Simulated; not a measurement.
# Magnetic states of Ca2Mn3O8

```xyz
13
Lattice="5.5070 -2.9255 0.0000 5.5070 2.9255 0.0000 -1.6684 0.0000 4.6519" Properties=species:S:1:pos:R:3 pbc="T T T"
Ca    6.8678    0.0000    3.0978
Ca    2.4779    0.0000    1.5541
Mn    5.5070   -1.4093    0.0000
Mn    5.5070    1.4093    0.0000
Mn   -0.8342    0.0000    2.3259
O     5.0449    0.0000    4.4778
O     4.3008    0.0000    0.1741
O     5.9614   -1.6290    1.8222
O     3.3843   -1.6290    2.8297
O     3.3843    1.6290    2.8297
O     5.9614    1.6290    1.8222
O    -0.4337    0.0000    4.1961
O     9.7793    0.0000    0.4558
```

Computed with plane-wave PAW DFT: r2SCAN with U_eff = 2.7 eV on Mn d (all-electron-ortho-atomic projectors), 500 eV cutoff, 4×4×5 Γ-centred mesh, fermi-dirac occupations of width 0.050 eV. The atoms are fixed and numbered as listed; spin is collinear, without spin-orbit coupling.

Different starts of the self-consistent cycle ended in different solutions. Their moments in μB:

```
state   Mn3    Mn4    Mn5  other atoms together  size of the net moment a cell
    A  2.66   2.66  -2.68                 -0.08                           3.00
    B  0.00   0.00   0.00                  0.00                           0.00
    C  2.69   2.69   2.71                 -0.33                           9.00
    D  2.65  -2.63   2.69                 -0.13                           3.00
```

Site moments are taken in small spheres that don't touch (radius about 0.4 of the atom's shortest bond), so those of the magnetic atoms read low, and they needn't add up to the net moment. State B was run without spin polarisation.

What is the order in energy at zero smearing?

State C (parallel moments) is lowest; A (antiparallel, not compensated) lies 1.9 meV above it, D (antiparallel, not compensated) lies 2.7 meV above it, B (without moments) lies 735 meV above it, all counted an atom of the cell.

Which states have a gap on the mesh, and what pressure does each exert on this cell?

A: gap 1.99 eV, 0.8 GPa; B: no gap, -4.5 GPa; C: gap 2.00 eV, 1.0 GPa; D: gap 2.18 eV, 0.7 GPa (positive in compression). Moments take up room: without them the pressure is lower, so that state wants a smaller cell.

How much does the cell gain by forming moments?

735 meV an atom of the cell, or 3187 meV for each Mn atom, against state B, which has none. A run without spin would miss this and give wrong energies and forces. That state isn't the paramagnet, which keeps its moments, so this is no ordering energy, and a U raises it further by its penalty on part-filled orbitals.

Of 3 runs begun from atoms with typed moments, each in a different pattern, 1 ended in state C: one start isn't enough to call a state the ground state.

The cell is that of a Crystallography Open Database entry, unchanged.

Caveats: only orders that fit this cell and collinear spins were tried, so the true order may need a larger cell or canted moments; atoms and cell are not relaxed, and each state would relax in its own way; the U is a value in common use, not computed for this crystal; the k mesh is coarse, so differences of a few meV are uncertain where a state is a metal; one start a pattern, so a lower state of the same pattern may exist.
